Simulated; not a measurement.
**GaAs: convergence with smearing width**

Input of the first run (smearing width 0.3 eV); the others differ in this setting and in those tied to it:

The input input.yaml:

```yaml
crystal:
  lattice:
    - [-2.47805, 2.631704, 1.484833]
    - [2.47805, -2.631704, 1.484833]
    - [2.47805, 2.631704, -1.484833]
  atoms:
    - { symbol: As, position: [0.952416, 0.952416, 0.0] }
    - { symbol: Ga, position: [0.602063, 0.102063, 0.5] }
hamiltonian:
  xc: pbe
  pseudopotentials: { kind: nc_fr, accuracy: standard }
magnetization:
  noncollinear: true
  spin_orbit: true
kpoints:
  mp_grid: { grid: [9, 9, 9] }
scf:
  occupations: { method: fermi_dirac, width: 0.3 }
output:
  forces: true
  stress: true
  eigenvalues: true
```

Potentials or basis: PseudoDojo standard (PBE files).

Launch:

```console
$ dft run input.yaml --threads 2 --pin off --max-ram 5632MiB --backend cpu --events-out ev --progress --plain --runs-dir out
```

Measurements of this composition are mostly on another form, of space group No. 216.

Hardware: 2 threads of Arm Neoverse V2 (shared host).

Q: The values tried are 0.3 eV, 0.2 eV, 0.15 eV, 0.1 eV, 0.05 eV, 0.025 eV, 0.01 eV, 0.005 eV, loosest first. From which on does the energy stay within 1 meV/atom of the tightest run that finished?

A: From 0.2 eV on.

```
smearing width  energy less the tightest run, at zero smearing (meV/atom)  pressure (GPa)  largest force (eV/Å)  SCF cycles  CPU time (s)  peak memory (GiB)
        0.3 eV                                                       1.70            0.40                 0.022           7            93                1.2
        0.2 eV                                                       0.64            0.06                 0.026           7            92                1.2
       0.15 eV                                                       0.54           -0.08                 0.028           7            85                1.1
        0.1 eV                                                       0.42           -0.21                 0.032           7            85                1.1
       0.05 eV                                                       0.18           -0.31                 0.038           7            85                1.1
      0.025 eV                                                       0.03           -0.34                 0.040           7            85                1.1
       0.01 eV                                                      -0.01           -0.34                 0.041           7            86                1.1
      0.005 eV                                                       0.00           -0.34                 0.040           7            87                1.1
```

Against the tightest run, the pressure stays within 0.1 GPa from 0.05 eV on; the largest force stays within 0.005 eV/Å from 0.05 eV on. Narrower smearing needs a denser k mesh, so at a fixed mesh the narrowest width isn't the most accurate. The tightest run that finished is the yardstick and may itself not be fully converged.
